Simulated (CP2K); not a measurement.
A run of CP2K 2026.2 is set up as follows.

tise2_bands.inp

```
&GLOBAL
  PROJECT tise2_bands
  RUN_TYPE ENERGY_FORCE
  PRINT_LEVEL LOW
&END GLOBAL
&FORCE_EVAL
  METHOD QS
  STRESS_TENSOR ANALYTICAL
  &DFT
    BASIS_SET_FILE_NAME BASIS_MOLOPT_UZH
    POTENTIAL_FILE_NAME POTENTIAL_UZH
    &MGRID
      CUTOFF 450
      REL_CUTOFF 60
      NGRIDS 5
    &END MGRID
    &QS
      METHOD GPW
      EPS_DEFAULT 1.0E-10
    &END QS
    &KPOINTS
      SCHEME MONKHORST-PACK 9 9 5
      GAMMA_CENTERED T
      SYMMETRY T
      SYMMETRY_BACKEND SPGLIB
    &END KPOINTS
    &SCF
      SCF_GUESS ATOMIC
      EPS_SCF 1.0E-6
      MAX_SCF 100
      ADDED_MOS 15
      CHOLESKY OFF
      EPS_EIGVAL 1.0E-7
      &DIAGONALIZATION ON
        ALGORITHM STANDARD
      &END DIAGONALIZATION
      &MIXING ON
        METHOD BROYDEN_MIXING
        ALPHA 0.4
        BETA 1.5
        NBUFFER 8
      &END MIXING
      &SMEAR ON
        METHOD FERMI_DIRAC
        ELECTRONIC_TEMPERATURE [K] 580.226
      &END SMEAR
    &END SCF
    &XC
      &XC_FUNCTIONAL
        &GGA_X_PBE
        &END GGA_X_PBE
        &GGA_C_PBE
        &END GGA_C_PBE
      &END XC_FUNCTIONAL
    &END XC
    &PRINT
      &KPOINTS ON
      &END KPOINTS
      &MULLIKEN ON
      &END MULLIKEN
      &MO ON
        ENERGIES T
        OCCUPATION_NUMBERS T
        &EACH
          QS_SCF 0
        &END EACH
        ADD_LAST NUMERIC
      &END MO
      &BAND_STRUCTURE
        FILE_NAME bands.bs
        ADDED_MOS 2
        &KPOINT_SET
          UNITS B_VECTOR
          NPOINTS 8
          SPECIAL_POINT GAMMA 0.00000000 0.00000000 0.00000000
          SPECIAL_POINT M 0.50000000 0.00000000 0.00000000
          SPECIAL_POINT K 0.33333333 0.33333333 0.00000000
          SPECIAL_POINT GAMMA 0.00000000 0.00000000 0.00000000
          SPECIAL_POINT A 0.00000000 0.00000000 0.50000000
          SPECIAL_POINT L 0.50000000 0.00000000 0.50000000
          SPECIAL_POINT H 0.33333333 0.33333333 0.50000000
          SPECIAL_POINT A 0.00000000 0.00000000 0.50000000
        &END KPOINT_SET
        &KPOINT_SET
          UNITS B_VECTOR
          NPOINTS 8
          SPECIAL_POINT L 0.50000000 0.00000000 0.50000000
          SPECIAL_POINT M 0.50000000 0.00000000 0.00000000
        &END KPOINT_SET
        &KPOINT_SET
          UNITS B_VECTOR
          NPOINTS 8
          SPECIAL_POINT K 0.33333333 0.33333333 0.00000000
          SPECIAL_POINT H 0.33333333 0.33333333 0.50000000
        &END KPOINT_SET
      &END BAND_STRUCTURE
    &END PRINT
  &END DFT
  &SUBSYS
    &CELL
      ABC 3.5360000000 3.5360000000 6.0040000000
      ALPHA_BETA_GAMMA 90.0000000000 90.0000000000 119.9999999999
      PERIODIC XYZ
    &END CELL
    &COORD
      Se  1.7680000002 1.0207552758 4.4717792000
      Se  -0.0000000002 2.0415105520 1.5322208000
      Ti  0.0000000000 0.0000000000 0.0000000000
    &END COORD
    &KIND Se
      BASIS_SET TZVP-MOLOPT-PBE-GTH-q6
      POTENTIAL GTH-PBE-q6
    &END KIND
    &KIND Ti
      BASIS_SET TZVP-MOLOPT-PBE-GTH-q12
      POTENTIAL GTH-PBE-q12
    &END KIND
    &PRINT
      &ATOMIC_COORDINATES ON
      &END ATOMIC_COORDINATES
      &CELL ON
      &END CELL
    &END PRINT
  &END SUBSYS
  &PRINT
    &FORCES ON
    &END FORCES
    &STRESS_TENSOR ON
    &END STRESS_TENSOR
  &END PRINT
&END FORCE_EVAL
```

Potentials or basis: POTENTIAL_UZH Se GTH-PBE-q6, Ti GTH-PBE-q12; TZVP-MOLOPT-PBE-GTH basis.

Launch:

```console
$ OMP_NUM_THREADS=2 cp2k.psmp -i tise2_bands.inp -o tise2_bands.out
```

(1) Predict the band gap on the k mesh.

(2) Estimate the Mulliken charges.

(3) Predict the largest force.

## Answers

(1) none (metal or under the smearing width).

(2) Se +0.14; Ti -0.27 e.

(3) 0.138 eV/Å.

Caveat: the basis of atomic orbitals isn't converged, which shifts pressures, moduli and gaps.

Timing: the PBE band structure behind this (3 atoms in its input) needed 30 s of wall time on 2 threads of Arm Neoverse V2. The host was shared with other jobs.
